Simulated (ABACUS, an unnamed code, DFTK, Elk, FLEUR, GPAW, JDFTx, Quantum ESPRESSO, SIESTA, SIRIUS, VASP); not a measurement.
**GaSb: programs and potentials compared**

```xyz
2
Lattice="0.0000 3.0590 3.0590 3.0590 0.0000 3.0590 3.0590 3.0590 0.0000" Properties=species:S:1:pos:R:3 pbc="T T T"
Sb    4.5885    4.5885    4.5885
Ga    0.0000    0.0000    0.0000
```

Alike in all runs: task equation of state; functional PBEsol; k mesh 8 × 8 × 8; occupations fermi-dirac, width 0.05 eV; no spin polarisation; no spin-orbit coupling.

```
                                                                                      program and potentials  plane-wave cutoff (eV)                    notes  equilibrium volume (Å³/atom)  bulk modulus (GPa)
                                                 ABACUS, PseudoDojo NC SR 0.4.1 PBEsol standard, plane waves                    1102                        -                         28.58                51.0
                                                               SIRIUS, all-electron FP-LAPW, apw+lo standard                       -                        -                         28.53                51.0
                                              SIRIUS, PseudoDojo 0.4.1 PBEsol standard (scalar relativistic)                    1102                        -                         28.58                51.0
                                                          DFTK, PseudoDojo SR PBEsol 0.4.1 standard (PBEsol)                    1088                        -                         28.58                51.0
                                                                       Elk, all-electron APW+lo, large basis                       -                        -                         28.55                50.9
                                                           GPAW, PAW data sets generated for this functional                     600                        -                         28.56                52.0
                                                             unnamed, all-electron LAPW, scalar-relativistic                       -                        -                         28.54                51.0
                                              JDFTx, PseudoDojo-SR-PBEsol-0.4.1-standard with smoothed tails                    1088                        -                         28.58                51.0
SIESTA, files PseudoDojo sr-pbesol-0.4.1-standard, DZP (energy shift 0.003 Ry; two zetas on semicore shells)                       -             atomic basis                         28.62                49.7
                                                                        VASP, PBE PAW files Ga_d, Sb, 520 eV                     520  potentials made for PBE                         28.59                51.0
                                                                           Quantum ESPRESSO, GBRV 1.5 PBEsol                     762                        -                         28.56                51.0
                                                                                  FLEUR, all-electron, FLAPW                       -                        -                         28.54                51.0
```

The equilibrium volume spans 28.53 (SIRIUS, all-electron FP-LAPW, apw+lo standard) to 28.62 Å³/atom (SIESTA, files PseudoDojo sr-pbesol-0.4.1-standard, DZP (energy shift 0.003 Ry; two zetas on semicore shells)), with all-electron results at 28.53 to 28.55. The bulk modulus spans 49.7 (SIESTA, files PseudoDojo sr-pbesol-0.4.1-standard, DZP (energy shift 0.003 Ry; two zetas on semicore shells)) to 52.0 GPa (GPAW, PAW data sets generated for this functional), with all-electron results at 50.9 to 51.0. Rows in atomic bases carry the error of their basis and grid, which can be large.

Differences between rows come from potentials, basis sets and numerical settings, since the functional is the same but for its coding. Runs on potential files found faulty are left out.

Run times (inputs of 2 atoms): PBEsol equation of state in the unnamed code, 2.4 min on one thread. The hosts were shared with other jobs. The unnamed code was a development build. Quantum ESPRESSO was version 7.5.
